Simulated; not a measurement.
The same calculation of Cs2H6Pt, space group Fm-3m as a Python script and as an input file (unnamed code's Python interface).

Interactive session:
```pycon
>>> from dataclasses import dataclass
>>> import warnings
>>> import dft
>>> from ase import Atoms
>>> import numpy as np
>>> @dataclass
... class RunConfig:
...     functional: str = 'PBEsol'
...     vdw: str = 'd3bjatm'
...     kmesh: tuple[int, ...] = (4, 4, 4)
...     occupations: str = 'fermi_dirac'
...     extra_bands: int = 8
...
>>> cfg = RunConfig()
>>> warnings.simplefilter('ignore', dft.DeckWarning)
>>> atoms = Atoms(
...     ['Cs', 'Cs', 'H', 'H', 'H', 'H', 'H', 'H', 'Pt'],
...     scaled_positions=[
...         [0.75, 0.75, 0.75],
...         [0.25, 0.25, 0.25],
...         [0.816862, 0.816862, 0.183138],
...         [0.183138, 0.816862, 0.183138],
...         [0.816862, 0.183138, 0.183138],
...         [0.183138, 0.183138, 0.816862],
...         [0.816862, 0.183138, 0.816862],
...         [0.183138, 0.816862, 0.816862],
...         [0.0, 0.0, 0.0],
...     ],
...     cell=[
...         [0.0, 4.486175, 4.486175],
...         [4.486175, 0.0, 4.486175],
...         [4.486175, 4.486175, 0.0],
...     ],
...     pbc=True,
... )
>>> crystal = dft.Crystal.from_ase(atoms)
>>> crystal.resolved().tree()['lattice']
((0.0, 4.486175, 4.486175), (4.486175, 0.0, 4.486175), (4.486175, 4.486175, 0.0))
>>> # high-symmetry points in fractions of the reciprocal vectors
>>> path = [
...     ('K', (0.375, 0.375, 0.75)),
...     ('G', (0.0, 0.0, 0.0)),
...     ('L', (0.5, 0.5, 0.5)),
...     ('W', (0.5, 0.25, 0.75)),
...     ('X', (0.5, 0.0, 0.5)),
... ]
>>> setup = crystal.calculation()
>>> setup = setup.functional(cfg.functional, dispersion=cfg.vdw)
>>> setup = setup.pseudopotentials('paw')
>>> setup = setup.basis(16 * dft.Ha)
>>> setup = setup.kpoints(mesh=cfg.kmesh)
>>> setup = setup.occupations(cfg.occupations).band_structure([point for _, point in path], intervals=4)
>>> setup = setup.scf(extra_bands=cfg.extra_bands)
>>> with warnings.catch_warnings(record=True) as caught:
...     warnings.simplefilter('always')
...     done = setup.run()
...
>>> print('warnings raised:', sorted(w.category.__name__ for w in caught) or 'none')
warnings raised: none
>>> data = done.report
>>> data['kweights']
[0.015625, 0.125, 0.0625, 0.09375, 0.375, 0.1875, 0.046875, 0.09375]
>>> done.unlabelled_reasons
['no_forces']
>>> print('%-22s %14.5f eV' % ('F = E - TS', data['free_energy_ev']))
F = E - TS               -23653.92642 eV
>>> print('%-22s %14.5f eV' % ('E', data['internal_energy_ev']))
E                        -23653.92642 eV
>>> print('%-22s %14.5f eV' % ('Harris-Foulkes', data['harris_foulkes_ev']))
Harris-Foulkes           -23653.92642 eV
>>> print('%-22s %14.5f eV' % ('Fermi level', data['fermi_energy_ev']))
Fermi level                   4.05175 eV
>>> bands = done.band_structure()
>>> fermi = bands.fermi_energy_ev
>>> print(f'zero of the bands: {fermi:.3f} eV, the Fermi level found on the SCF mesh')
zero of the bands: 4.052 eV, the Fermi level found on the SCF mesh
>>> for spin, channel in enumerate(bands.channels):
...     levels = channel.eigenvalues_ev - fermi
...     crossing = [b for b in range(levels.shape[1]) if levels[:, b].min() < 0 < levels[:, b].max()]
...     print(f'channel {spin}: bands that cross the Fermi level on this path:', [b + 1 for b in crossing] or 'none')
...     shown = crossing or sorted(np.argsort(np.abs(levels).min(axis=0))[:2])
...     for k, row in zip(bands.kpoints_frac, levels[:, shown]):
...         print(f'{k[0]:7.3f} {k[1]:7.3f} {k[2]:7.3f}  ', ' '.join(f'{e:8.3f}' for e in row))
...
channel 0: bands that cross the Fermi level on this path: none
  0.375   0.375   0.750     -2.061    1.996
  0.281   0.281   0.562     -2.177    2.377
  0.188   0.188   0.375     -2.304    2.783
  0.094   0.094   0.188     -2.433    2.730
  0.000   0.000   0.000     -2.522    2.440
  0.125   0.125   0.125     -2.477    2.644
  0.250   0.250   0.250     -2.372    2.896
  0.375   0.375   0.375     -2.266    2.988
  0.500   0.500   0.500     -2.222    3.030
  0.500   0.438   0.562     -2.197    2.719
  0.500   0.375   0.625     -2.129    2.326
  0.500   0.313   0.688     -2.050    2.063
  0.500   0.250   0.750     -2.016    1.972
  0.500   0.188   0.688     -2.015    1.949
  0.500   0.125   0.625     -2.012    1.896
  0.500   0.063   0.562     -2.009    1.849
  0.500   0.000   0.500     -2.008    1.831
```

`input.yaml`:
```yaml
crystal:
  lattice:
    - [0.0, 4.486175, 4.486175]
    - [4.486175, 0.0, 4.486175]
    - [4.486175, 4.486175, 0.0]
  atoms:
    - { symbol: Cs, position: [0.75, 0.75, 0.75] }
    - { symbol: Cs, position: [0.25, 0.25, 0.25] }
    - { symbol: H, position: [0.816862, 0.816862, 0.18313800000000005] }
    - { symbol: H, position: [0.183138, 0.816862, 0.183138] }
    - { symbol: H, position: [0.816862, 0.183138, 0.183138] }
    - { symbol: H, position: [0.183138, 0.183138, 0.816862] }
    - { symbol: H, position: [0.816862, 0.18313800000000005, 0.816862] }
    - { symbol: H, position: [0.18313800000000005, 0.816862, 0.816862] }
    - { symbol: Pt, position: [0.0, 0.0, 0.0] }
basis:
  ecutwfc: 435.382179935808
kpoints:
  mp_grid:
    grid: [4, 4, 4]
  band_path:
    path:
      - [0.375, 0.375, 0.75]
      - [0.0, 0.0, 0.0]
      - [0.5, 0.5, 0.5]
      - [0.5, 0.25, 0.75]
      - [0.5, 0.0, 0.5]
    npoints: 4
hamiltonian:
  xc: pbesol
  dispersion: d3bjatm
  pseudopotentials:
    kind: paw
scf:
  n_extra_bands: 8
  occupations:
    method: fermi_dirac
```

Notes:
- Total energies depend on the potentials; only differences at equal settings carry meaning. A total without «per atom» is that of the cell as typed.
- The computed bands are complete only to about 5.3 eV above the Fermi level.
- Only differences from the Fermi energy are physical; the zero of the scale is a convention.
- An opening on this mesh may only mean that it misses a point where bands touch.
- Spin-orbit coupling, which matters for elements this heavy, is left out.
- This cell is a computed structure, which may not be the phase found in nature.
- Levels are Kohn-Sham eigenvalues on this mesh, without spin-orbit coupling.
- Hardware and time: 5.1 s on 1 thread of Arm Neoverse V2, on a shared host, peak memory 0.47 GiB.
